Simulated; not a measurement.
**¹⁷O NMR of the central transition in ZrO2**

Cell: an entry of the Crystallography Open Database (COD), its atoms then relaxed with PBE in this cell.

Space group Pca2_1 (No. 29); a = 5.2600, b = 5.0680, c = 5.0770 Å.

| site | Wyckoff | site symmetry | x | y | z |
| --- | --- | --- | --- | --- | --- |
| Zr | 4a | 1 | 0.9690 | 0.7329 | 0.7535 |
| O5 | 4a | 1 | 0.6315 | 0.9287 | 0.8894 |
| O9 | 4a | 1 | 0.7672 | 0.4610 | 0.0011 |

One atom of each set is listed.

Method: Kohn–Sham DFT, PBE, plane waves and PAW (field gradients read without the response of the frozen cores, which leaves them typically 4 to 6 % off), scalar-relativistic, 420 eV cutoff, Γ-centred 4×5×5 k-points, Fermi–Dirac smearing 0.02 eV.

¹⁷O has I = 5/2 and Q = -25.58 mb (Pyykkö 2018); at 18.8 T its Larmor frequency is ν₀ = 108.6 MHz. Only the quadrupole interaction is simulated: positions count from each site's isotropic chemical shift, and J coupling is left out, as are shift anisotropy and dipolar coupling, which fast spinning averages.

**Question.** Give C_Q, η, the quadrupolar product P_Q = |C_Q|(1 + η²/3)^½, the second-order isotropic shift and the breadth of the pattern (fast magic-angle spinning) for each O site.

**Answer.** 

| site | first shell | C_Q (MHz) | η | P_Q (MHz) | δ_QIS (ppm) | breadth (kHz) |
| --- | --- | --- | --- | --- | --- | --- |
| O5 | 3 Zr at 2.04–2.16 Å; also 1 Zr at 3.28 Å | 1.62 | 0.63 | 1.72 | -1.51 | 0.378 |
| O9 | 4 Zr at 2.13–2.26 Å | -1.32 | 0.24 | 1.33 | -0.900 | 0.222 |

δ_QIS = −(ν_Q²/30ν₀²)[I(I+1) − 3/4](1 + η²/3) × 10⁶ ppm with ν_Q = 3|C_Q|/[2I(2I−1)]; it falls as 1/B₀² in ppm, and the breadth as 1/B₀ in kHz.

At this cell the PBE pressure is 6 GPa, so with PBE the cell would grow if it were relaxed. Without spin–orbit coupling (the program notes it for Zr) the gradients can shift by some per cent, and by up to a factor of two, as the program warns.

The run behind this (12 atoms in its input) needed 23 s on one thread of AMD EPYC 9R45 (Zen 5), with a peak memory of 0.56 GiB. The command was `dft run input.yaml --threads 1 --pin off --max-ram 3072MiB --backend cpu --events-out ev --progress --plain --runs-dir out`. The host was shared, and the program was a development build.
